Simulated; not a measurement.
CaGaN, space group P4/nmm: an equation of state with a fit, run with the Python package of the program (0.2.0).

`cagan.py`:
```python
import dft as az
from ase.eos import EquationOfState
from ase.units import GPa
import numpy as np

config = {
    "filling": "Marzari-Vanderbilt",
    "width_ev": 0.1,
    "functional": "pbesol",
    "ecut": 500,
    "kgrid": (7, 7, 3),
}

vectors0 = np.array([
    [3.57, 0.0, 0.0],
    [0.0, 3.57, 0.0],
    [0.0, 0.0, 7.558],
])
sites = [
    ("Ca", [0.0, 0.5, 0.6503]),
    ("Ca", [0.5, 0.0, 0.3497]),
    ("Ga", [0.0, 0.5, 0.0839]),
    ("Ga", [0.5, 0.0, 0.9161]),
    ("N", [0.0, 0.5, 0.33]),
    ("N", [0.5, 0.0, 0.67]),
]


def on_lattice(cell):
    crystal = az.Crystal(lattice=az.Lattice.of(cell))
    for symbol, position in sites:
        crystal = crystal.atom(symbol, position)
    return crystal

volumes, energies, pressures = [], [], []
for scale in np.linspace(0.88, 1.12, 7):
    cell = vectors0 * scale ** (1 / 3)
    calculation = (
        on_lattice(cell).calculation()
        .occupations(config["filling"], width=config["width_ev"])
        .functional(config["functional"])
        .basis(config["ecut"])
        .kpoints(*config["kgrid"])
        .stress()
    )
    report = calculation.run(threads=1, backend="cpu").report
    volumes.append(abs(np.linalg.det(cell)) / len(sites))
    energies.append(report["free_energy_ev"] / len(sites))
    pressures.append(np.trace(report["stress_gpa"]) / 3)
    print(f"V = {volumes[-1]:8.4f} A^3/atom  F = {energies[-1]:.5f} eV/atom  P = {pressures[-1]:8.3f} GPa")

eos = EquationOfState(volumes, energies, eos="murnaghan")
v0, e0, bulk = eos.fit()
print(f"V0 = {v0:.4f} A^3/atom, E0 = {e0:.5f} eV/atom, B = {bulk / GPa:.1f} GPa")
```

Its results, one of them left out:

| V (Å³/atom) | F less the lowest row shown (meV/atom) |
| --- | --- |
| 14.128 | 45.90 |
| 14.770 | 12.39 |
| 15.412 | 0.00 |
| 16.054 | 4.50 |
| 16.696 | 22.52 |
| 17.339 | 51.35 |
| 17.981 | ? |

What is the missing energy at 17.981 Å³ an atom?

A third-order Birch-Murnaghan fit, E = E0 + (9 V0 B0 / 16) [(t - 1)³ B' + (t - 1)² (6 - 4t)] with t = (V0/V)^(2/3), through the 6 rows shown gives V0 = 15.542 Å³, B0 = 97.0 GPa, B' = 4.39 and E0 = -0.33 meV. At V = 17.981 Å³, t = 0.90738, and the fit extrapolates to 88.85 meV. The run gave 88.80 meV, a miss of 0.05 meV.

Caveats:
- Shape and fractional positions are held along the curve, so the bulk modulus is an upper value where they are free to relax, by a factor of two or more in layered or hydrogen-bonded cells.
- The mesh is modest for a metal, so energies can be off by several to tens of meV an atom and pressures by half a GPa or more; differences at equal mesh fare better.
- Pressure is positive in compression.
- The structure is a deposited one; some such entries were measured under pressure or heat, so a shift against it needn't be the functional's error alone.
- Finished in 44 s on 1 thread of Arm Neoverse V1 (shared host), peak memory 0.41 GiB.
